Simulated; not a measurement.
TaCuN2:

```xyz
4
Lattice="1.5680 0.9053 5.8127 -1.5680 0.9053 5.8127 0.0000 -1.8106 5.8127" Properties=species:S:1:pos:R:3 pbc="T T T"
Ta    0.0000    0.0000    8.7190
Cu    0.0000    0.0000    0.0000
N     0.0000    0.0000   15.3629
N     0.0000    0.0000    2.0751
```

Base run:

```yaml
Program: an electronic-structure code
Functional: PBEsol
Potentials_or_basis: all-electron LAPW, scalar-relativistic
Cutoff: 414 eV (chosen from the basis error)
Basis_error_allowed: 0.002 eV/atom
k_mesh: 10 × 10 × 10
Occupations: fermi-dirac, width 0.05 eV
Spin: no spin polarisation
Hubbard_terms: Cu d U = 2 eV, Ta d U = 2 eV
```

Its results: band gap on the k mesh 1.08 eV, indirect (least direct gap 1.80 eV); pressure 19.2 GPa; largest force 6.303 eV/Å.

Task: The run is repeated on the same cell with these changes: hubbard terms from Cu d U = 2 eV, Ta d U = 2 eV to Cu d U = 6 eV, Ta d U = 6 eV. What comes out?

Result: Band gap on the k mesh 1.32 eV, indirect (least direct gap 1.86 eV); pressure 23.6 GPa; largest force 6.152 eV/Å.

Caveats: U is the effective U less J, on atomic orbitals that reach past the spheres; spin-orbit coupling is left out, which moves the levels of the heavy elements; forces of over 1 eV/Å show positions far from the minimum, so gaps and moduli don't describe the material at rest; the density of states is complete only up to the lowest level of the last band computed.

A k mesh can miss the band edges.

Timing: of two timed runs behind this (inputs of 4 atoms), the shorter took 1.7 min of wall time and the longer 1.8 min, on 2 threads of Arm Neoverse V1. Launch command: `dft run input.yaml --threads 2 --pin off --max-ram 8192MiB --backend cpu --events-out ev --progress --plain --runs-dir out`. The hosts were shared, and the program was a development build.
